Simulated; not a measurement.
The system is NbB2.

```
Nb B
1.0
     3.08600    0.00000    0.00000
    -1.54300    2.67255    0.00000
     0.00000    0.00000    3.30600
Nb B
1 2
Direct
  0.00000 0.00000 0.00000
  0.66667 0.33333 0.50000
  0.33333 0.66667 0.50000
```

Base run:

- Program: an electronic-structure code
- Functional: PBEsol
- Potentials or basis: all-electron LAPW, scalar-relativistic
- Cutoff: 271 eV (chosen from the basis error)
- Basis error allowed: 0.002 eV/atom
- k mesh: 10 × 10 × 8
- Occupations: fermi-dirac, width 0.05 eV
- Spin: no spin polarisation

Its results: pressure 0.4 GPa.

**Question.** After a change of settings the same cell gave: pressure 2.6 GPa. Which change was it?
A. potentials or basis from all-electron LAPW, scalar-relativistic to all-electron LAPW, non-relativistic
B. potentials or basis from all-electron LAPW, scalar-relativistic to all-electron LAPW, inner shells corrected to Dirac's equation
C. potentials or basis from all-electron LAPW, scalar-relativistic to all-electron PAW datasets made for the crystal

**Answer.** A.

Caveats: relativity is left out, which matters for the heavier elements (some runs).

The runs don't all hold the same shells in valence.

Run times: 4 timed runs behind this (PBEsol band structure; inputs of 3 atoms) took 4.4 to 5.8 s of wall time each, on 2 threads of Arm Neoverse V2. Launch command: `dft run input.yaml --threads 2 --pin off --max-ram 8192MiB --backend cpu --events-out ev --progress --plain --runs-dir out`. The hosts were shared, so the times are rough. The program was a development build.
